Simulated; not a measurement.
# LuBi, one cell by several methods

```
CELL_PARAMETERS angstrom
0.00000 3.10197 3.10197
3.10197 0.00000 3.10197
3.10197 3.10197 0.00000
ATOMIC_POSITIONS crystal
Lu 0.50000 0.50000 0.50000
Bi 0.00000 0.00000 0.00000
```

Atom numbers follow the list: Lu1, Bi2.

The cell is the one relaxed in the Materials Project (mp-568059), not relaxed further here; entries there can be hypothetical.

No spin–orbit coupling, which matters for the heavy atoms here.

Levels of theory: DFT, LDA, PAW with the program's default frozen-core files, scalar-relativistic; DFT, LDA, all-electron PAW with datasets made for the crystal, scalar-relativistic; DFT, LDA, all-electron LAPW, scalar-relativistic.

For PAW: a Γ-centred 9×9×9 k mesh, Fermi–Dirac smearing of 0.05 eV, cutoff 420 eV, no spin polarisation; the PAW files were made with PBE, and the program remakes their frozen cores for this functional. The crystal-made all-electron datasets (AE datasets) take a cutoff of 340 eV at this cell. LAPW targets a basis error of 0.5 meV/atom. The runs share mesh, smearing and spin set-up. Plane-wave (PAW) pressures include the program's estimate of the Pulay term.

Stress and pressure are positive in compression.

Levels count from the Fermi level.

```csv
quantity,PAW,AE datasets,LAPW
pressure (GPa),-4.01,-4.00,-4.00
highest filled level at X (eV),-0.461,-0.460,-0.460
lowest empty level at X (eV),1.187,1.187,1.187
highest filled level at Γ (eV),-5.727,-5.732,-5.732
lowest empty level at Γ (eV),0.827,0.826,0.826
highest filled level at L (eV),-1.881,-1.881,-1.881
lowest empty level at L (eV),2.511,2.511,2.511
```

Time and hardware: 3 timed runs behind this (inputs of 2 atoms) took 15 to 32 s of wall time each, on one thread of Arm Neoverse V2. Launch command: `dft run input.yaml --threads 1 --pin off --max-ram 2048MiB --backend cpu --events-out ev --progress --plain --runs-dir out`. The hosts were shared, and the program was a development build.
